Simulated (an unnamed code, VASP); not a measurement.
GaAs in VASP and in the unnamed code

The input INCAR:

```
ALGO = Fast ; EDIFF = 1E-7
ENCUT = 520 ; GGA = PE
ISIF = 2 ; ISMEAR = 0
LASPH = True ; LCHARG = False
LREAL = False ; LWAVE = False
NBANDS = 16 ; NELM = 100
PREC = Accurate ; SIGMA = 0.05
```

File KPOINTS:

```
k-points
0
Gamma
  12 12 12
```

File POSCAR:

```
GaAs
1.0
    0.0000000000      2.7970832695      2.7970832695
    2.9101572695     -0.1130740000      2.9101572695
    2.7970832695      2.7970832695      0.0000000000
Ga As
1 1
Direct
    0.0030635704     -0.0091907113      0.0030635704
    0.7469364296      0.7591907113      0.7469364296
```

Input for the unnamed code:

```yaml
crystal:
  lattice:
    - [0.0, 2.7970832695, 2.7970832695]
    - [2.9101572695, -0.113074, 2.9101572695]
    - [2.7970832695, 2.7970832695, 0.0]
  atoms:
    - { symbol: Ga, position: [0.0030635704, -0.0091907113, 0.0030635704] }
    - { symbol: As, position: [0.7469364296, 0.7591907113, 0.7469364296] }
basis:
  ecutwfc: 420
kpoints:
  mp_grid: { grid: [12, 12, 12] }
hamiltonian:
  xc: pbe
scf:
  occupations: { method: gaussian, width: 0.05 }
output:
  forces: true
  stress: true
  eigenvalues: true
```

Alike in both runs: task single point; functional PBE; k mesh 12 × 12 × 12; occupations gaussian, width 0.05 eV; no spin polarisation.

```csv
,VASP,unnamed code
version,VASP 6.6.1,unnamed code
potentials or method,"VASP PAW PBE potentials, release 64 (Ga_d, As)","scalar-relativistic, plane waves, PAW"
plane-wave cutoff (eV),520,420
valence electrons in the cell,18,28
```

```tsv
	VASP	unnamed code	unnamed code less VASP
gap on the k mesh at the Fermi level (eV)	0.46	0.45	-0.002
least direct gap on the mesh (eV)	0.46	0.45	-0.002
pressure (GPa)	2.5	2.3	-0.19
largest component of the traceless stress (GPa)	3.07	3.04	-0.022
rms of the force components (eV/Å)	0.441	0.436	-0.0056
```

Atom by atom the forces differ by 0.006 eV/Å (rms over components). The two sets of potentials don't hold the same shells in valence.

A k mesh can miss the band edges.
